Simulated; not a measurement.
Li8CeO6: ¹⁷O NMR of the central transition

Cell: a Materials Project structure (computed, not necessarily an observed phase), atoms as given.

Space group R-3:H (No. 148); a = 5.5673, c = 16.0345 Å, γ = 120.00°.

```
site  Wyckoff  site symmetry       x       y       z
 Li1       6c             3.  0.0000  0.0000  0.3549
 Li2      18f              1  0.9613  0.3152  0.5425
  Ce       3a            -3.  0.0000  0.0000  0.0000
   O      18f              1  0.6611  0.9792  0.5808
```

One atom of each set is listed; the run and its k-mesh use a cell of 15 atoms with edges of 6.24, 6.24, 6.24 Å.

All values are calculated (DFT, PBE, plane waves and PAW, scalar-relativistic, 420 eV cutoff, Γ-centred 4×4×4 k-points, Fermi–Dirac smearing 0.02 eV), not measured.

¹⁷O has I = 5/2 and Q = -25.58 mb (Pyykkö 2018); at 7.05 T its Larmor frequency is ν₀ = 40.7 MHz. Only the quadrupole interaction is simulated: positions count from each site's isotropic chemical shift, and J coupling is left out, as are shift anisotropy and dipolar coupling, which fast spinning averages.

Simulated pattern of one O site (fast magic-angle spinning, Gaussian broadening 0.01 kHz):

| offset (kHz) | height |
| --- | --- |
| -0.4051 | 0 |
| -0.3947 | 0 |
| -0.3844 | 5 |
| -0.3740 | 8 |
| -0.3637 | 8 |
| -0.3534 | 8 |
| -0.3430 | 8 |
| -0.3327 | 8 |
| -0.3224 | 8 |
| -0.3120 | 9 |
| -0.3017 | 9 |
| -0.2913 | 9 |
| -0.2810 | 17 |
| -0.2707 | 34 |
| -0.2603 | 39 |
| -0.2500 | 43 |
| -0.2397 | 49 |
| -0.2293 | 63 |
| -0.2190 | 94 |
| -0.2086 | 82 |
| -0.1983 | 67 |
| -0.1880 | 61 |
| -0.1776 | 59 |
| -0.1673 | 57 |
| -0.1570 | 57 |
| -0.1466 | 58 |
| -0.1363 | 60 |
| -0.1260 | 63 |
| -0.1156 | 69 |
| -0.1053 | 80 |
| -0.0949 | 100 |
| -0.0846 | 83 |
| -0.0743 | 68 |
| -0.0639 | 60 |
| -0.0536 | 55 |
| -0.0433 | 51 |
| -0.0329 | 45 |
| -0.0226 | 14 |
| -0.0122 | 0 |
| -0.0019 | 0 |

(1) Which |C_Q| and η does the pattern imply?

Results:

(1) The pattern spans 0.360 kHz before broadening and its centre of gravity is at -0.157 kHz, which fixes P_Q; the places of the horns and steps fix η. That gives P_Q = 1.03 MHz, |C_Q| = 1.01 MHz and η = 0.32. The sign of C_Q can't be read from the pattern.

Without spin–orbit coupling the gradients at and beside Ce can be off by some per cent, at some sites by more.

Timing: the run behind this (15 atoms in its input) took 10 s of wall time on one thread of Arm Neoverse V2. Command: `dft run input.yaml --threads 1 --pin off --max-ram 2560MiB --backend cpu --events-out ev --progress --plain --runs-dir out`. The host was shared with other jobs. The program was a development build.
